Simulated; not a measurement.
# Calculated with an electronic-structure code: Ce2Pd2Pb, relaxation

The command:

```bash
dft run input.yaml --threads 2 --pin off --max-ram 3584MiB --backend cpu --events-out ev --progress --plain --runs-dir out
```

Input:

```yaml
crystal:
  lattice:
    - [8.002892, 0.0, 0.0]
    - [0.0, 8.002892, 0.0]
    - [0.0, 0.0, 3.911516]
  atoms:
    - { symbol: Ce, position: [0.1773, 0.6773, 0.5] }
    - { symbol: Ce, position: [0.3227, 0.1773, 0.5] }
    - { symbol: Ce, position: [0.8227, 0.3227, 0.5] }
    - { symbol: Ce, position: [0.6773, 0.8227, 0.5] }
    - { symbol: Pd, position: [0.376, 0.876, 0.0] }
    - { symbol: Pd, position: [0.124, 0.376, 0.0] }
    - { symbol: Pd, position: [0.624, 0.124, 0.0] }
    - { symbol: Pd, position: [0.876, 0.624, 0.0] }
    - { symbol: Pb, position: [0.0, 0.0, 0.0] }
    - { symbol: Pb, position: [0.5, 0.5, 0.0] }
kpoints:
  mp_grid: { grid: [3, 3, 6], shift: [0, 0, 0] }
magnetization:
  spin_polarized: false
scf:
  occupations: { method: fermi_dirac }
  lower_state_search: "off"
hamiltonian:
  pseudopotentials: { kind: paw }
  xc: pbe
basis:
  ecutwfc: 420
  fft_grid_basis: typed
relax:
  max_steps: 40
output:
  forces: true
  stress: true
  eigenvalues: true
  bader: true
  populations: true
  elf: true
  write_potential: true
  volumetric_format: npy
  dos:
    e_range: [-12, 8]
    de: 0.05
    projected: { site_lists: { Ce: [Ce], Pb: [Pb], Pd: [Pd] } }
  write_density: true
checkpoint:
  read: saved_state
```

Origin of the cell: a database entry, scaled a little.

The smearing width isn't typed, so it takes its default of 0.1 eV.

The saved state is a converged single point of the same cell.

Steps:

```json
{"step": "1", "ΔF (meV/atom)": "0.0", "max force component (eV/Å)": "0.062", "SCF iterations": "7", "step was": "accepted"}
{"step": "2", "ΔF (meV/atom)": "-0.3", "max force component (eV/Å)": "0.011", "SCF iterations": "8", "step was": "accepted"}
{"step": "3", "ΔF (meV/atom)": "-0.3", "max force component (eV/Å)": "0.002", "SCF iterations": "7", "step was": "accepted"}
```

Step 1, with forces in eV/Å:

```xyz
10
Lattice="8.003 0.000 0.000 0.000 8.003 0.000 0.000 0.000 3.912" Properties=species:S:1:pos:R:3:forces:R:3 pbc="T T T" step=1
Ce    1.419    5.420    1.956   -0.015   -0.015    0.000
Ce    2.583    1.419    1.956    0.015   -0.015    0.000
Ce    6.584    2.583    1.956    0.015    0.015    0.000
Ce    5.420    6.584    1.956   -0.015    0.015    0.000
Pd    3.009    7.011    0.000   -0.062   -0.062    0.000
Pd    0.992    3.009    0.000    0.062   -0.062    0.000
Pd    4.994    0.992    0.000    0.062    0.062    0.000
Pd    7.011    4.994    0.000   -0.062    0.062    0.000
Pb    0.000    0.000    0.000    0.000    0.000    0.000
Pb    4.001    4.001    0.000    0.000    0.000    0.000
```

Step 3, with forces in eV/Å:

```xyz
10
Lattice="8.003 0.000 0.000 0.000 8.003 0.000 0.000 0.000 3.912" Properties=species:S:1:pos:R:3:forces:R:3 pbc="T T T" step=3
Ce    1.409    5.411    1.956    0.001    0.001    0.000
Ce    2.592    1.409    1.956   -0.001    0.001    0.000
Ce    6.594    2.592    1.956   -0.001   -0.001    0.000
Ce    5.411    6.594    1.956    0.001   -0.001    0.000
Pd    2.998    6.999    0.000   -0.002   -0.002    0.000
Pd    1.003    2.998    0.000    0.002   -0.002    0.000
Pd    5.005    1.003    0.000    0.002    0.002    0.000
Pd    6.999    5.005    0.000   -0.002    0.002    0.000
Pb    0.000    0.000    0.000    0.000    0.000    0.000
Pb    4.001    4.001    0.000    0.000    0.000    0.000
```

```
Free energy lowered by  : 0.3 meV/atom
Final pressure          : -2.88 GPa
Relaxation steps listed : 3
```

Caveats: f shells without a U or exact exchange are poorly placed; no spin polarisation, so a magnetic state may lie lower; no spin-orbit coupling, though heavy elements are present; the SCF threshold is looser than advised for a stress; the relaxation held the start's symmetry, so the end may be a saddle point.

It ran for 61 s of wall time on 2 CPU thread(s) of a shared host, from a saved density.
